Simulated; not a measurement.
**SnO (Romarchite): a single-point run**

Wanted: field gradients for SnO (Romarchite).

Program: an electronic-structure code. Level of theory: DFT, PBE, plane-wave PAW, default files, scalar-relativistic. These are calculated values, not measurements.

**Experimental background.**

The phase meant is tetragonal SnO (α-PbO type, P4/nmm). In ¹¹⁹Sn Mössbauer spectra of a reference powder, the major doublet has a quadrupole splitting of 1.38 ± 0.01 mm/s, stable from 20 to 300 K, and an isomer shift relative to BaSnO₃ that rises on cooling to 2.85 ± 0.01 mm/s at 20 K [1].

Resistivity of polycrystalline powder places the insulator–metal transition near 6 GPa, or near 5 GPa in the same paper's phase diagram [5]; earlier infrared and x-ray work quoted there gives about 5 GPa at room temperature, without structural change [5]. The superconducting onset is 1.3 K at 5.8 GPa and 1.7 K at 7.9 GPa, where zero resistivity is reached at 0.8 K [5]. By the criterion of a 10% resistivity drop, Tc peaks at 1.4 K at 9.3 GPa and falls to about 0.4 K at 16.2 GPa [5].

Tauc plots give an indirect gap of 0.68 eV from photoconductance of an ALD-grown transistor channel containing minority SnO₂, and a direct gap of 2.9 eV from absorption of an ALD film [6]. The exponent printed for the direct plot is that of an indirect gap, but the result lies near the usual direct gap of about 2.7 eV.

Unintentionally doped (001) MBE films have in-plane Seebeck coefficients at room temperature of 480 ± 45 and 523 ± 7 μV/K on YSZ(001), and 616 ± 26 μV/K for a textured film on Al₂O₃(0001), at Hall hole densities of 2.5, 3.8 and 4.8 × 10¹⁸ cm⁻³ respectively [2]. This rise with hole density is the reverse of simple single-band behaviour, so the films do not form a plain doping series.

A sputtered film annealed in air shows Raman peaks at 112.1 and 211 cm⁻¹, assigned to A1g and B1g respectively [4]; the positions are as usual, but the accepted labels are the reverse.

In mixed-valence films under copper oxide, the fitted Sn²⁺ 4d5/2 and 4d3/2 levels lie at 25.6 and 26.7 eV [4]. A calculation without spin-orbit coupling gives a single 4d level, to be compared with their weighted mean, about 0.4 eV deeper than 4d5/2.

Least secure are two XPS features of a mixed SnO₂/SnO powder: an O 1s component at 530.1 eV, which overlaps strongly with that of SnO₂, and a valence-band shoulder near 2.8 eV, attributed to Sn 5s-derived states of SnO by comparison with a summed spectrum [3].

Sources

[1] "Debye Temperature Evaluation for Secondary Battery Cathode of α-SnxFe1−xOOH Nanoparticles Derived from the 57Fe- and 119Sn-Mössbauer Spectra" (2024, doi:10.3390/ijms25052488)
[2] "Plasma-assisted molecular beam epitaxy of SnO(001) films: Metastability, hole transport properties, Seebeck coefficient, and effective hole mass" (2020, arXiv:2007.13448)
[3] "Structural and electronic phase evolution of Tin dioxide" (2016, arXiv:1606.08137)
[4] "Low Temperature Processed Complementary Metal Oxide Semiconductor (CMOS) Device by Oxidation Effect from Capping Layer" (2015, doi:10.1038/srep09617)
[5] "Superconductivity in SnO: a Nonmagnetic Analog to Fe-based Superconductors?" (2010, arXiv:1009.3787)
[6] "Defect density of states of tin oxide and copper oxide p-type thin-film transistors" (2024, arXiv:2412.09533)

This is context; the session makes no direct comparison.

## 1. Starting point

It takes space group P4/nmm (No. 129, tetragonal). The conventional cell has a = 3.799 Å, b = 3.799 Å, c = 4.841 Å, α = 90.00°, β = 90.00°, γ = 90.00°. Around Sn (site symmetry 4mm) lie 4 O at 2.22 Å. Around O (site symmetry -4m2) lie 4 Sn at 2.22 Å.

Coordinates:

```
CELL_PARAMETERS angstrom
3.79860 0.00000 0.00000
0.00000 3.79860 0.00000
0.00000 0.00000 4.84080
ATOMIC_POSITIONS crystal
Sn 0.50000 0.00000 0.23690
Sn 0.00000 0.50000 0.76310
O 0.00000 0.00000 0.00000
O 0.50000 0.50000 0.00000
```

## 2. Running it

File input.yaml:

```yaml
crystal:
  lattice:
    - [3.7986, 0.0, 0.0]
    - [0.0, 3.7986, 0.0]
    - [0.0, 0.0, 4.8408]
  atoms:
    - { symbol: Sn, position: [0.5, 0.0, 0.2369] }
    - { symbol: Sn, position: [0.0, 0.5, 0.7631] }
    - { symbol: O, position: [0.0, 0.0, 0.0] }
    - { symbol: O, position: [0.5, 0.5, 0.0] }
kpoints:
  mp_grid: { grid: [12, 12, 10] }
scf:
  occupations: { method: methfessel_paxton, width: 2.0 }
  max_iter: 50
hamiltonian:
  xc: pbe
  pseudopotentials: { kind: paw }
output:
  forces: true
  stress: true
  populations: true
  efg:
    quadrupole_moments_barn: { Sn: -0.132, O: -0.02558 }
    contact_densities: true
```

On the command line:

```sh
> dft run input.yaml --threads 1 --pin off --max-ram 3072MiB --backend cpu --events-out ev --progress --plain --runs-dir out
```

What happens when this is run?

The program finished normally, with warnings (gradients without spin orbit). Convergence says nothing about whether the input makes sense.

The suspect setting: scf.occupations.method is methfessel_paxton; scf.occupations.width is 2.0. A smearing of this width stands for electrons at many thousands of kelvin; it empties bonding states and fills antibonding ones.

Run again and compare: set scf.occupations.method to fermi_dirac and scf.occupations.width to 0.02.

Of two timed runs behind this (inputs of 4 atoms), the shorter took 4.6 s of wall time and the longer 13 s, on one thread of Intel Xeon 6975P-C (Granite Rapids). The hosts were shared, and the program was a development build.
